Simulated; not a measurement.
# Choice of functional: LiPd

```xyz
2
Lattice="2.7762 0.0000 0.0000 -1.3881 2.4043 0.0000 0.0000 0.0000 4.1062" Properties=species:S:1:pos:R:3 pbc="T T T"
Li    0.0000    0.0000    0.0000
Pd    0.0000    1.6029    2.0531
```

Atoms are numbered in the order listed.

The cell is the one relaxed in the Materials Project (mp-2744), not relaxed further here; entries there can be hypothetical.

Spin polarisation is left out, and whether a magnetic state lies lower isn't shown here.

One fixed cell is solved with several functionals by PAW (frozen-core files), scalar-relativistically. A positive pressure means that the functional wants a larger cell.

The PAW files were made with PBE; their cores are remade for each functional.

Settings: a Γ-centred 15×15×9 k mesh, Fermi–Dirac smearing of 0.05 eV, cutoff 500 eV, no spin polarisation; the PAW files were made with PBE, and the program remakes their frozen cores for this functional.

Cutoffs: r²SCAN 500 eV, LDA 420 eV, PBEsol 420 eV, PBE 420 eV.

```csv
setting,P (GPa),"lowest level at Γ above −25 eV, from the valence-band top or, without a gap, the Fermi level (eV)"
r²SCAN,?,-6.14
LDA,-5.52,-5.96
PBEsol,-1.80,-5.96
PBE,?,-5.91
```

**Question.** Fill in "P (GPa)" for the row "PBE".

**Answer.** 2.44.

**Question.** What belongs in the row "r²SCAN", column "P (GPa)"?

**Answer.** -0.01.

Cost: 4 timed runs behind this (inputs of 2 atoms) needed 7.5 to 31 s of wall time each, on one thread (processor not recorded). Launch command of the longest: `dft run input.yaml --threads 1 --pin off --max-ram 2048MiB --backend cpu --events-out ev --progress --plain --runs-dir out`. The program was a development build.
